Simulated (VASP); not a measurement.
# CuO (Tenorite) under changes of volume

One of the cells (10.298 Å³/atom); the others are scaled copies at fixed shape and fractional positions:

```
Cu O
1.0
     2.04309   -1.98673    0.15378
     2.04309    1.98673    0.15378
    -0.39556    0.00000    5.04426
Cu O
2 2
Cartesian
  0.8238 -0.9934 2.5990
  1.0215 0.9934 0.0769
  1.7464 0.0033 3.9370
  1.9442 -0.0033 1.4148
```

```yaml
Program: VASP 6.6.1
Functional: LDA
Potentials_or_basis: VASP PAW LDA potentials, release 64 (Cu, O)
Cutoff: 520 eV
k_mesh: 8 × 8 × 4
Occupations: fermi-dirac, width 0.05 eV
Spin: no spin polarisation
```

| volume (Å³/atom) | energy over the lowest point (meV/atom) | pressure (GPa) | largest force (eV/Å) |
| --- | --- | --- | --- |
| 9.886 | ? | ? | ? |
| 10.092 | 3.15 | 4.3 | 0.003 |
| 10.298 | 0.00 | 0.2 | 0.001 |
| 10.504 | 1.86 | -3.5 | 0.001 |
| 10.710 | 8.21 | -6.8 | 0.002 |

Problem. What does the run at 9.886 Å³/atom give?

Solution. Energy over the lowest point 11.95 meV/atom; pressure 8.9 GPa; largest force 0.005 eV/Å.

Worked out: A Birch-Murnaghan fit of order 2 (a polynomial in V^(-2/3)) to the other rows has its minimum at 10.32 Å³/atom with B0 = V·E''(V) = 192 GPa at fixed shape and positions, which overstates the stiffness. It gives 11.80 meV/atom at 9.886 Å³/atom, against the run's 11.95, and -dE/dV = 9.0 GPa, against 8.9.

Energies are extrapolated to zero smearing.

Caveats: the run has no spin polarisation.

Time and hardware: 5 timed runs behind this (LDA equation of state; inputs of 4 atoms) took 42 to 51 s of wall time each (median 50 s), on 2 MPI ranks of Intel Xeon Platinum 8259CL (Skylake/Cascade Lake). Launch command: `mpirun -np 2 vasp_std > vasp.out`. The hosts were shared with other jobs, which can slow a run.
